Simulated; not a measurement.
# Notes on NaSr4B3N6

```
B N Na Sr
1.0
    -3.82097    3.82097    3.82097
     3.82097   -3.82097    3.82097
     3.82097    3.82097   -3.82097
B N Na Sr
3 6 1 4
Direct
  0.00000 0.50000 0.50000
  0.50000 0.00000 0.50000
  0.50000 0.50000 0.00000
  0.00000 0.32500 0.32500
  0.32500 0.00000 0.32500
  0.00000 0.67500 0.67500
  0.67500 0.00000 0.67500
  0.32500 0.32500 0.00000
  0.67500 0.67500 0.00000
  0.00000 0.00000 0.00000
  0.50000 0.50000 0.50000
  0.50000 0.00000 0.00000
  0.00000 0.00000 0.50000
  0.00000 0.50000 0.00000
```

The numbers come from plane-wave PAW DFT: PBE, no spin polarisation, 420 eV, 5×5×5 Γ-centred k points, fermi-dirac occupations (width 0.1 eV). Nothing was relaxed.

Question: Which orbitals make up the band edges?

Answer: Within 0.7 eV of the edges, the states project mainly on N p (92 %) below the gap and on Sr s (64 %) and N s (18 %) above it.

Question: Is the cell too large or too small?

Answer: The pressure is -0.5 GPa (compression positive), so with the atoms held at these fractions the cell is close to zero pressure.

Question: Metal or insulator? Give the gap.

Answer: The gap is 1.94 eV, indirect (the least direct gap found is 2.70 eV).

Question: Which atom feels the largest force, and which way?

Answer: The largest is on N8 (and as large on other atoms): 0.78 eV/Å, components (0.00, 0.00, -0.78). It makes 180° with the line to a nearest neighbour, B3 at 1.34 Å, pointing away from it.

Origin: a database entry at a rescaled volume.

Timing: the run behind this (14 atoms in its input) needed 1.7 min on one thread (processor not recorded). The program was a development build.
